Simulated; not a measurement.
**TaSeS: computed properties**

Computed with DFT PBEsol, scalar-relativistic, plane waves, PAW.

Plane waves to 420 eV, a k mesh through Γ of 12×12×8 on the computed 3-atom cell and Gaussian smearing (0.10 eV); no spin polarisation.

The structure is relaxed at this level of theory with its symmetry kept. Whether it is the stable form of this composition wasn't checked.

```
Ta Se S
1.0
     3.37569    0.00000    0.00000
    -1.68784    2.92343    0.00000
     0.00000    0.00000    6.10117
Ta Se S
1 1 1
Direct
  0.00000 0.00000 0.01066
  0.66667 0.33333 0.73266
  0.33333 0.66667 0.25667
```

Question: Formation energy from the elements' standard states (uncorrected)?

Answer: -0.954 eV/atom.

Question: Density of states at the Fermi level?

Answer: 1.64 states/eV per cell.

Question: Löwdin character within 0.5 eV of the Fermi level?

Answer: Ta 5d 66 %, S 3p 15 %, Se 4p 15 %.

Question: Bader charges (e)?

Answer: Ta (1 in the cell) 1.65, Se (1 in the cell) -0.72, S (1 in the cell) -0.92.

Spin-orbit coupling is left out, which matters for the bands of heavy elements. Each cell of TaSeS holds layers, and where no dispersion correction was added their binding is poorly described. Spin polarisation was left out, and a magnetic state may lie lower.

Timing: 9 of the runs behind this took 4.1 s to 5.1 min of wall time each (median 3.3 min), on 1 to 8 threads of Intel Xeon at 2.5 GHz (Skylake/Cascade Lake), where recorded. Some hosts were shared with other jobs. The program was a development build.
